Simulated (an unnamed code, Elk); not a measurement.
**Density of states of Sr**

```xyz
1
Lattice="0.0000 3.0336 3.0336 3.0336 0.0000 3.0336 3.0336 3.0336 0.0000" Properties=species:S:1:pos:R:3 pbc="T T T"
Sr    0.0000    0.0000    0.0000
```

Structure from Materials Project entry mp-76 (possibly hypothetical), not relaxed further.

Computed with Elk 11.2.3 with local patches, DFT, PBE, all-electron APW+lo, Dirac cores, scalar-relativistic bands.

Settings: a Γ-centred 8×8×8 k mesh, Fermi–Dirac smearing of 0.0272 eV, R·Kmax = 8 on the mean sphere radius, lmax = 10, no spin polarisation; local orbitals for empty d or f shells were added to the species files; the unnamed code's LAPW agrees with Elk's plain run of this crystal in finding no gap (where the two part, Elk's levels and gaps are left out).

States per eV and cell, averaged over 0.4 eV, from -3.6 to 5.1 eV, with energies (bin centres) from the Fermi level; empty bins are left out. The partial columns, the largest 4 alone, are parts inside the muffin-tin spheres by angular momentum, or the part between the spheres (interstitial), summed over atoms of an element.

| E (eV) | total | interstitial | Sr d | Sr s | Sr p |
| --- | --- | --- | --- | --- | --- |
| -3.5 | 0.05 | 0.04 | 0.00 | 0.00 | 0.00 |
| -3.1 | 0.16 | 0.15 | 0.00 | 0.02 | 0.00 |
| -2.7 | 0.26 | 0.23 | 0.00 | 0.02 | 0.00 |
| -2.3 | 0.35 | 0.31 | 0.00 | 0.03 | 0.01 |
| -2.0 | 0.46 | 0.40 | 0.01 | 0.04 | 0.01 |
| -1.6 | 0.60 | 0.51 | 0.02 | 0.04 | 0.02 |
| -1.2 | 0.84 | 0.71 | 0.05 | 0.05 | 0.02 |
| -0.8 | 1.03 | 0.86 | 0.09 | 0.05 | 0.03 |
| -0.4 | 1.05 | 0.86 | 0.12 | 0.04 | 0.03 |
| 0.0 | 0.79 | 0.65 | 0.10 | 0.01 | 0.03 |
| 0.4 | 2.14 | 1.65 | 0.41 | 0.01 | 0.07 |
| 0.7 | 2.30 | 1.71 | 0.50 | 0.01 | 0.07 |
| 1.1 | 2.12 | 1.54 | 0.51 | 0.00 | 0.06 |
| 1.5 | 1.46 | 0.98 | 0.46 | 0.00 | 0.02 |
| 1.9 | 1.09 | 0.68 | 0.40 | 0.00 | 0.01 |
| 2.3 | 1.35 | 0.77 | 0.57 | 0.00 | 0.01 |
| 2.7 | 2.55 | 1.46 | 1.05 | 0.02 | 0.02 |
| 3.1 | 1.83 | 1.04 | 0.74 | 0.02 | 0.02 |
| 3.4 | 1.36 | 0.71 | 0.63 | 0.01 | 0.02 |
| 3.8 | 1.64 | 0.81 | 0.79 | 0.02 | 0.02 |
| 4.2 | 2.47 | 1.20 | 1.18 | 0.06 | 0.03 |
| 4.6 | 2.59 | 1.05 | 1.48 | 0.05 | 0.02 |
| 5.0 | 2.39 | 0.88 | 1.44 | 0.05 | 0.01 |

Which of the resolved shells contributes most within 0.3 eV of the Fermi level?

Sr d, with 16 % of all states there; Sr p follows with 4 %.

Wall-clock: unnamed code, 2.7 s on one thread (processor not recorded). The unnamed code was a development build.
